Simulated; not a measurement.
The system is NbRu.

```
Ru Nb
1.0
     3.18400    0.00000    0.00000
     0.00000    3.18400    0.00000
     0.00000    0.00000    3.18400
Ru Nb
1 1
Direct
  0.50000 0.50000 0.50000
  0.00000 0.00000 0.00000
```

- Program: an electronic-structure code
- Task: relaxation of cell and atoms
- Functional: LDA
- Potentials or basis: built-in PAW
- Cutoff: 420 eV (not typed: the program's choice for these potentials)
- k mesh: 8 × 8 × 8
- Occupations: fermi-dirac, width 0.05 eV
- Spin: no spin polarisation

At the start: volume 16.14 Å³/atom.

Question: How do energy, volume and symmetry change on relaxing?

Answer: It ends after 4 steps and the volume is 15.19 Å³/atom (-5.9 %); space group Pm-3m (No. 221, to 0.05 Å).

The path:
```
step  energy change (eV)  largest force (eV/Å)  volume (Å³)
   1              0.0000                0.0000        32.28
   2             -0.0873                0.0000        30.64
   3             -0.0893                0.0000        30.37
   4             -0.0890                0.0000        30.37
```

Final structure:
```yaml
crystal:
  lattice:
    - [3.12011, 0.00000, 0.00000]
    - [0.00000, 3.12011, 0.00000]
    - [0.00000, 0.00000, 3.12011]
  atoms:
    - { symbol: Ru, position: [0.50000, 0.50000, 0.50000] }
    - { symbol: Nb, position: [0.00000, 0.00000, 0.00000] }
```

Caveat: the plane-wave basis is chosen anew once the cell has moved, so the energies of steps on either side of that aren't comparable; the PAW data sets come from PBE, with cores solved anew for the run's functional, which leaves a small shift of forces and pressure.

Cost: the LDA cell relaxation behind this (2 atoms in its input) took 1.3 s of wall time on 2 threads of AMD EPYC 9R45 (Zen 5), with a peak memory of 0.38 GiB. Launch command: `dft run input.yaml --threads 2 --pin off --max-ram 5632MiB --backend cpu --events-out ev --progress --plain --runs-dir out`. The host was shared, and the program was a development build.
